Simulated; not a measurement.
Crystal: PbO (Litharge).

```
Pb O
1.0
     3.99000    0.00000    0.00000
     0.00000    3.99000    0.00000
     0.00000    0.00000    5.01000
Pb O
2 2
Direct
  0.50000 0.00000 0.76000
  0.00000 0.50000 0.24000
  0.50000 0.50000 0.00000
  0.00000 0.00000 0.00000
```

Base run:

```yaml
Program: an electronic-structure code
Functional: PBE
Potentials_or_basis: built-in PAW
Cutoff: "420 eV (not typed: the program's choice for these potentials)"
k_mesh: 7 × 7 × 6
Occupations: fermi-dirac, width 0.05 eV
Spin: no spin polarisation
```

Its results: band gap on the k mesh 1.41 eV, indirect (least direct gap 2.39 eV); pressure 3.0 GPa; largest force 0.010 eV/Å.

Question: The run is repeated on the same cell with these changes: functional from PBE to LDA. What comes out?

Answer: Band gap on the k mesh 1.39 eV, indirect (least direct gap 2.29 eV); pressure -3.6 GPa; largest force 0.605 eV/Å.

LDA binds more tightly than PBE, so the same cell stands under less pressure.

Caveats: the k mesh misses the band edges, so the gap on the mesh is wider than the one along the path; spin-orbit coupling is left out, which as a rule narrows the gap of such compounds by several tenths of an eV; the PAW data sets come from PBE, with cores solved anew for the run's functional, which leaves a small shift of forces and pressure (some runs).

Wall time of the runs with 4 atoms in the input: PBE band structure, 4.3 s; LDA band structure, 5.7 s. They ran on 2 threads of Intel Xeon Platinum 8488C (Sapphire Rapids). Launch command: `dft run input.yaml --threads 2 --pin off --max-ram 5632MiB --backend cpu --events-out ev --progress --plain --runs-dir out`. This isn't a like-for-like benchmark. The hosts were shared, and the program was a development build.
